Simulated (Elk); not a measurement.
# Ti: equation of state with LDA

Crystal: Ti.

```xyz
1
Lattice="0.0000 2.0300 2.0300 2.0300 0.0000 2.0300 2.0300 2.0300 0.0000" Properties=species:S:1:pos:R:3 pbc="T T T"
Ti    0.0000    0.0000    0.0000
```

This isn't the form of Ti at room conditions, which is hcp.

```json
{
  "Program": "Elk 11.2.3 (patched build)",
  "Task": "equation of state",
  "Functional": "LDA",
  "Potentials or basis": "APW+lo converged",
  "rgkmax": "10",
  "k mesh": "11 × 11 × 11",
  "Occupations": "fermi-dirac, width 0.05 eV",
  "Spin": "no spin polarisation"
}
```

| Property | Result |
| --- | --- |
| Equilibrium volume | 16.00 Å³/atom |
| Bulk modulus | 124 GPa |
| Pressure derivative of the bulk modulus | 3.7 |

Energy against volume, from the lowest point:
| volume (Å³/atom) | energy (meV/atom) |
| --- | --- |
| 15.727 | 1.68 |
| 16.062 | 0.00 |
| 16.396 | 3.63 |
| 16.731 | 12.06 |
| 17.065 | 24.87 |
| 17.400 | 41.63 |
| 17.735 | 62.00 |

All runs of the series together: 65 s on 2 threads of AMD EPYC 7R13 Processor (Zen 3) (shared host).

LDA usually gives volumes a few per cent too small. Zero-point motion and thermal expansion aren't in these numbers.
